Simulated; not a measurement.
Crystal: Na2S.

```
S Na
1.0
     0.00000    3.27350    3.27350
     3.27350    0.00000    3.27350
     3.27350    3.27350    0.00000
S Na
1 2
Direct
  0.00000 0.00000 0.00000
  0.75000 0.75000 0.75000
  0.25000 0.25000 0.25000
```

Base run:

- Program: an electronic-structure code
- Functional: r2SCAN
- Potentials or basis: all-electron LAPW, scalar-relativistic
- Cutoff: 144 eV
- Density cutoff: 575 eV
- Basis error allowed: 0.002 eV/atom
- k mesh: 7 × 7 × 7
- Occupations: fermi-dirac, width 0.05 eV
- Spin: no spin polarisation

Its results: band gap on the k mesh 3.03 eV, direct; pressure -0.5 GPa.

Q: The run is repeated on the same cell with these changes: functional from r2SCAN to LDA. What comes out?

A: Band gap on the k mesh 2.24 eV, direct; pressure -2.1 GPa.

r2SCAN gives the wider gap, since meta-GGAs in the generalised Kohn-Sham scheme recover part of the derivative discontinuity.

Not every run made on this cell is shown here.

Wall time of the runs with 3 atoms in the input: LDA band structure, 3.2 s; r2SCAN band structure, 4.3 s. They ran on 2 threads of Arm Neoverse V2. This isn't a like-for-like benchmark. The hosts were shared, so the times are rough. The program was a development build.
